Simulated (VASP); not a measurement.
# BaO2 (I4/mmm) in VASP: settings compared, part 2 of 2

VASP 6.6.1. The steps go on from the part before.

### 3 Band structure, HSE06

Input file POSCAR:

```
BaO2
1.0
   -1.9008000000      1.9008000000      3.3893000000
    1.9008000000     -1.9008000000      3.3893000000
    1.9008000000      1.9008000000     -3.3893000000
Ba O
1 2
Direct
    0.0000000000      0.0000000000      0.0000000000
    0.6093000000      0.6093000000      0.0000000000
    0.3907000000      0.3907000000      0.0000000000
```

Input file INCAR.step1:

```
SYSTEM = BaO2
PREC = Accurate ; ENCUT = 520
EDIFF = 1E-5 ; ISMEAR = -1
SIGMA = 0.05 ; LREAL = .False.
LASPH = .True. ; NELM = 80
ALGO = Normal ; ISIF = 2
LWAVE = .True. ; LCHARG = .False.
NBANDS = 18 ; GGA = PE
```

Input file INCAR.step2:

```
SYSTEM = BaO2
PREC = Accurate ; ENCUT = 520
EDIFF = 1E-6 ; ISMEAR = -1
SIGMA = 0.05 ; LREAL = .False.
LASPH = .True. ; NELM = 80
ALGO = Normal ; ISIF = 2
LWAVE = .False. ; LCHARG = .False.
GGA = PE ; LHFCALC = .True.
HFSCREEN = 0.2 ; PRECFOCK = Fast
NBANDS = 18 ; ISTART = 1
```

Input file KPOINTS:

```
Automatic mesh
0
Gamma
  5 5 5
  0 0 0
```

Input file KPOINTS_OPT:

```
path GXYSGZS1NPY1Z,XP
10
line-mode
reciprocal
 0.0000000000  0.0000000000  0.0000000000  G
 0.0000000000  0.0000000000  0.5000000000  X

 0.0000000000  0.0000000000  0.5000000000  X
-0.1572616499  0.1572616499  0.5000000000  Y

-0.1572616499  0.1572616499  0.5000000000  Y
-0.3286308249  0.3286308249  0.3286308249  S

-0.3286308249  0.3286308249  0.3286308249  S
 0.0000000000  0.0000000000  0.0000000000  G

 0.0000000000  0.0000000000  0.0000000000  G
 0.5000000000  0.5000000000 -0.5000000000  Z

 0.5000000000  0.5000000000 -0.5000000000  Z
 0.3286308249  0.6713691751 -0.3286308249  S1

 0.3286308249  0.6713691751 -0.3286308249  S1
 0.0000000000  0.5000000000  0.0000000000  N

 0.0000000000  0.5000000000  0.0000000000  N
 0.2500000000  0.2500000000  0.2500000000  P

 0.2500000000  0.2500000000  0.2500000000  P
 0.5000000000  0.5000000000 -0.1572616499  Y1

 0.5000000000  0.5000000000 -0.1572616499  Y1
 0.5000000000  0.5000000000 -0.5000000000  Z

 0.0000000000  0.0000000000  0.5000000000  X
 0.2500000000  0.2500000000  0.2500000000  P
```

Potentials or basis: VASP PAW PBE potentials, release 64 (Ba_sv, O).

Command:

```sh
$ cat potpaw_PBE.64/Ba_sv/POTCAR potpaw_PBE.64/O/POTCAR > POTCAR
$ cp INCAR.step1 INCAR
$ mpirun -np 1 vasp_std > vasp.out
$ cp INCAR.step2 INCAR
$ mpirun -np 1 vasp_std > vasp.out
```

Wall time 57 min (1 thread of Intel Xeon 6975P-C (Granite Rapids), shared host); peak memory 0.35 GiB.

It converged, with:

```
Free energy             : -21.5388 eV
Pressure                : 2.2 GPa
Largest force           : 0.432 eV/Å
Band gap on the k mesh  : 3.90 eV, indirect (least direct gap 3.94 eV)
Band gap along the path : 3.75 eV, direct
```

Forces on the atoms (eV/Å):
```
Ba   0.000  0.000  0.000
O    0.000  0.000 -0.432
O    0.000  0.000  0.432
```

Stress tensor (GPa, compression positive):
```
2.45 0.00 0.00
0.00 2.45 0.00
0.00 0.00 1.78
```

Levels at the corners of the path, in eV from the valence-band top:
| point | band 7 | band 8 | band 9 | band 10 | band 11 | band 12 | band 13 | band 14 | band 15 | band 16 |
| --- | --- | --- | --- | --- | --- | --- | --- | --- | --- | --- |
| Γ | -6.12 | -3.70 | -3.70 | -1.22 | -1.22 | 4.98 | 6.39 | 7.87 | 9.11 | 9.24 |
| X | -5.48 | -3.35 | -3.29 | -2.34 | -0.25 | 7.51 | 8.10 | 8.42 | 9.82 | 11.01 |
| X | -5.48 | -3.35 | -3.29 | -2.34 | -0.25 | 7.51 | 8.10 | 8.42 | 9.82 | 11.01 |
| Y | -5.39 | -4.25 | -3.45 | -1.57 | -0.19 | 7.23 | 7.83 | 8.59 | 9.28 | 9.91 |
| Y | -5.39 | -4.25 | -3.45 | -1.57 | -0.19 | 7.23 | 7.83 | 8.59 | 9.28 | 9.91 |
| S | -5.31 | -4.65 | -4.57 | -0.28 | -0.18 | 6.22 | 6.75 | 7.73 | 9.53 | 9.56 |
| S | -5.31 | -4.65 | -4.57 | -0.28 | -0.18 | 6.22 | 6.75 | 7.73 | 9.53 | 9.56 |
| Γ | -6.12 | -3.70 | -3.70 | -1.22 | -1.22 | 4.98 | 6.39 | 7.87 | 9.11 | 9.24 |
| Γ | -6.12 | -3.70 | -3.70 | -1.22 | -1.22 | 4.98 | 6.39 | 7.87 | 9.11 | 9.24 |
| Z | -5.05 | -3.67 | -3.67 | 0.00 | 0.00 | 3.75 | 6.81 | 7.75 | 9.88 | 10.55 |
| Z | -5.05 | -3.67 | -3.67 | 0.00 | 0.00 | 3.75 | 6.81 | 7.75 | 9.88 | 10.55 |
| S1 | -5.31 | -4.65 | -4.57 | -0.28 | -0.18 | 6.22 | 6.75 | 7.73 | 9.53 | 9.56 |
| S1 | -5.31 | -4.65 | -4.57 | -0.28 | -0.18 | 6.22 | 6.75 | 7.73 | 9.53 | 9.56 |
| N | -5.01 | -4.89 | -4.63 | -0.46 | -0.35 | 5.16 | 6.82 | 7.87 | 8.99 | 11.05 |
| N | -5.01 | -4.89 | -4.63 | -0.46 | -0.35 | 5.16 | 6.82 | 7.87 | 8.99 | 11.05 |
| P | -4.59 | -3.41 | -3.41 | -1.21 | -1.21 | 5.74 | 8.28 | 8.28 | 8.45 | 12.02 |
| P | -4.59 | -3.41 | -3.41 | -1.21 | -1.21 | 5.74 | 8.28 | 8.28 | 8.45 | 12.02 |
| Y1 | -5.39 | -4.25 | -3.45 | -1.57 | -0.19 | 7.23 | 7.83 | 8.59 | 9.28 | 9.91 |
| Y1 | -5.39 | -4.25 | -3.45 | -1.57 | -0.19 | 7.23 | 7.83 | 8.59 | 9.28 | 9.91 |
| Z | -5.05 | -3.67 | -3.67 | 0.00 | 0.00 | 3.75 | 6.81 | 7.75 | 9.88 | 10.55 |
| X | -5.48 | -3.35 | -3.29 | -2.34 | -0.25 | 7.51 | 8.10 | 8.42 | 9.82 | 11.01 |
| P | -4.59 | -3.41 | -3.41 | -1.21 | -1.21 | 5.74 | 8.28 | 8.28 | 8.45 | 12.02 |

Caveat: the k mesh is coarse (spacing up to 0.47 Å⁻¹), so the values aren't converged, least of all with exact exchange; the PAW data sets were made with another functional, which shifts forces and pressure a little; spin-orbit coupling is left out, which moves the levels of the heavy elements; the mesh misses the band edges, which the band path finds closer together.

### 4 Chemical shielding, PBEsol+rVV10

Input file INCAR:

```
  PREC = Accurate
  ENCUT = 200
  EDIFF = 1E-8
  ISMEAR = 1
  SIGMA = 0.005
  LREAL = False
  LASPH = True
  NELM = 100
  ALGO = Normal
  ISIF = 2
  LWAVE = False
  LCHARG = False
  GGA = PS
  LUSE_VDW = True
  IVDW_NL = 2
  BPARAM = 20.0
  CPARAM = 0.0093
  LCHIMAG = True
  DQ = 0.001
  ICHIBARE = 1
  LNMR_SYM_RED = True
  NELECT = 21.9
```

Input file KPOINTS:

```
Automatic mesh
0
Gamma
  10 10 10
```

POSCAR is that of step 3.

Potentials or basis: VASP PAW PBE potentials, release 64 (Ba_sv, O).

Command:

```sh
$ cat potpaw_PBE.64/Ba_sv/POTCAR potpaw_PBE.64/O/POTCAR > POTCAR
$ mpirun -np 1 vasp_std > vasp.out
```

OUTCAR:

```text
PREC = Accurate
   ENCUT = 200
   EDIFF = 1E-8
   ISMEAR = 1
   LREAL = False
   LASPH = True
   NELM = 100
   ISIF = 2
   GGA = PS
   IVDW_NL = 2
   BPARAM = 20.0
   NELECT = 21.9

 ion  position               nearest neighbor table
   1  0.000  0.000  0.000-   2 2.65   3 2.65   2 2.79   2 2.79   2 2.79   3 2.79   3 2.79   3 2.79
                             2 2.79   3 2.79
[... 702 lines left out ...]

  Core contribution to magnetic susceptibility:    -10.97  10^-6 cm^3/mole
 --------------------------------------------------------------------------

  CSA tensor (J. Mason, Solid State Nucl. Magn. Reson. 2, 285 (1993))
  for chemical shielding  (including the isotropic core contribution)

  BDIR labels direction of applied magnetic field (i.e. B0)
  For BDIR==1, B0 along x-axis, etc.
  Induced field listed along cartesian directions for each BDIR
 ------------------------------------------------------------------------------------------
                 EXCLUDING G=0 CONTRIBUTION              INCLUDING G=0 CONTRIBUTION
 ------------------------------------------------------------------------------------------
  ion  BDIR            X           Y           Z                X           Y           Z
          (   iso_shield        span        skew ) (   iso_shield        span        skew )
 ------------------------------------------------------------------------------------------
    1     1    5408.7086      0.0000      0.0000        5407.9564      0.0000      0.0000
          2      -0.0000   5408.7086      0.0000          -0.0000   5407.9564     -0.0000
          3       0.0000      0.0000   4783.8353           0.0000      0.0000   4760.5012
          (    5200.4175    624.8733     -1.0000 ) (    5192.1380    647.4552     -1.0000 )
[... 6 lines left out ...]
    3     1       6.5088      0.0000      0.0000           5.7565      0.0000      0.0000
          2      -0.0000      6.5088      0.0000          -0.0000      5.7565     -0.0000
          3       0.0000     -0.0000  -2694.3426           0.0000     -0.0000  -2717.6767
          (    -893.7750   2700.8514     -1.0000 ) (    -902.0546   2723.4333     -1.0000 )
 ------------------------------------------------------------------------------------------
  IF SPAN.EQ.0, THEN SKEW IS ILL-DEFINED
 ------------------------------------------------------------------------------------------
```

OSZICAR:

```text
N       E                     dE             d eps       ncg     rms          rms(c)
DAV:   1     0.546373208867E+02    0.54637E+02   -0.65219E+03  3311   0.610E+02
DAV:   2    -0.179415121028E+02   -0.72579E+02   -0.70650E+02  4130   0.176E+02
DAV:   3    -0.199148842881E+02   -0.19734E+01   -0.19622E+01  3997   0.321E+01
[... 20 lines left out ...]
RLQ:   2    -0.187400876975E+01   -0.10467E+01   -0.65973E+00  4982   0.701E-01
RLQ:   3    -0.188261529008E+01   -0.86065E-02   -0.23877E-02  5024   0.154E-01
RLQ:   4    -0.188285337409E+01   -0.23808E-03   -0.99933E-04  4785   0.359E-02
RLQ:   5    -0.188287148032E+01   -0.18106E-04   -0.20355E-05  4354   0.934E-03
RLQ:   6    -0.188287274693E+01   -0.12666E-05   -0.25071E-06  3569   0.251E-03
RLQ:   7    -0.188287282587E+01   -0.78934E-07   -0.23446E-07  2953   0.754E-04
RLQ:   8    -0.188287283337E+01   -0.75079E-08   -0.26265E-08  2089   0.294E-04
```

Run time: 17 min. Hardware: 1 thread of Intel Xeon Platinum 8488C (Sapphire Rapids), shared host; peak memory 0.25 GiB.

The run converged, but a check on its numbers failed (symmetry, net force, bounds or a known fault of this set-up), so they aren't taken as properties of the crystal.

Caveat: the cell is charged against a uniform background, so pressure and absolute levels hang on convention; the cutoff lies under the usual one of these potentials, so the numbers hold a large basis-set error; the PAW data sets were made with another functional, which shifts forces and pressure a little.

### 5 For comparison

An earlier run on the cell as given: functional PBE; potentials or basis VASP PAW PBE potentials, release 64 (Ba_sv, O); cutoff 520 eV; k mesh 10 × 10 × 10; occupations fermi-dirac, width 0.05 eV; no spin polarisation.

* Pressure: 5.1 GPa
* Largest force: 0.285 eV/Å
* Band gap on the k mesh: 2.16 eV, direct

### 6 Summary

| task | level | k mesh | grid for exact exchange (PRECFOCK) | screening parameter | mesh quality | gap on the mesh (eV) | pressure (GPa) | largest force (eV/Å) |
| --- | --- | --- | --- | --- | --- | --- | --- | --- |
| band structure | PW91 | 10 × 10 × 10 | - | - | not flagged | 2.16 | 4.9 | 0.34 |
| band structure | HSE06 | 5 × 5 × 5 | Fast | 0.2 1/A | coarse | 3.90 | 2.2 | 0.43 |
| single point | PBE | 10 × 10 × 10 | - | - | not flagged | 2.16 | 5.1 | 0.29 |

Alike in all rows: potentials or basis VASP PAW PBE potentials, release 64 (Ba_sv, O); no spin polarisation; cell as given; cutoff (eV) 520; smearing fermi-dirac 0.05 eV.

Caveats: some runs use coarse meshes; spin-orbit coupling is left out, which moves the levels of the heavy elements; the PAW data sets were made with another functional, which shifts forces and pressure a little (some runs); the mesh misses the band edges, which the band path finds closer together (some runs).

Total energies depend on the potentials used, so only differences within one code and one set of settings carry meaning.
